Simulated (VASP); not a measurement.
Crystal: SiP2.

```xyz
12
Lattice="5.6810 0.0000 0.0000 0.0000 5.6810 0.0000 0.0000 0.0000 5.6810" Properties=species:S:1:pos:R:3 pbc="T T T"
Si    0.0000    0.0000    0.0000
Si    2.8405    0.0000    2.8405
Si    2.8405    2.8405    0.0000
Si    0.0000    2.8405    2.8405
P     2.2183    2.2183    2.2183
P     0.6222    3.4627    5.0588
P     5.0588    0.6222    3.4627
P     3.4627    5.0588    0.6222
P     3.4627    3.4627    3.4627
P     5.0588    2.2183    0.6222
P     0.6222    5.0588    2.2183
P     2.2183    0.6222    5.0588
```

| Quantity | Value |
| --- | --- |
| Program | VASP 6.6.1 |
| Task | relaxation of cell and atoms |
| Functional | PBE |
| Potentials or basis | VASP PAW PBE potentials, release 64 (Si, P) |
| Cutoff | 520 eV |
| k mesh | 5 × 5 × 5 |
| Occupations | gaussian, width 0.1 eV |
| Spin | no spin polarisation |

At the start: pressure 3.7 GPa; volume 15.28 Å³/atom.

Q: How do energy, volume and symmetry change on relaxing?

A: Over 5 steps the energy falls by 5.4 meV/atom and the volume is 15.76 Å³/atom (+3.2 %); space group Pa-3 (No. 205, to 0.05 Å).

The path:
| step | energy change (eV) | largest force (eV/Å) | pressure (GPa) | volume (Å³) |
| --- | --- | --- | --- | --- |
| 1 | 0.0000 | 0.0066 | 3.66 | 183.35 |
| 2 | -0.0327 | 0.2269 | -2.27 | 192.78 |
| 3 | -0.0611 | 0.1401 | 0.00 | 188.85 |
| 4 | -0.0649 | 0.0104 | 0.01 | 189.15 |
| 5 | -0.0649 | 0.0001 | 0.01 | 189.17 |

Final structure:
```
Si P
1.0
     5.74055    0.00000    0.00000
     0.00000    5.74055    0.00000
     0.00000    0.00000    5.74055
Si P
4 8
Direct
  0.00000 0.00000 0.00000
  0.50000 0.00000 0.50000
  0.50000 0.50000 0.00000
  0.00000 0.50000 0.50000
  0.39116 0.39116 0.39116
  0.10884 0.60884 0.89116
  0.89116 0.10884 0.60884
  0.60884 0.89116 0.10884
  0.60884 0.60884 0.60884
  0.89116 0.39116 0.10884
  0.10884 0.89116 0.39116
  0.39116 0.10884 0.89116
```

Timing: the PBE cell relaxation behind this (12 atoms in its input) took 35 s on 4 MPI ranks of Intel Xeon 6975P-C (Granite Rapids). Launch command: `mpirun -np 4 vasp_std > vasp.out`. The host was shared with other jobs, which can slow a run.
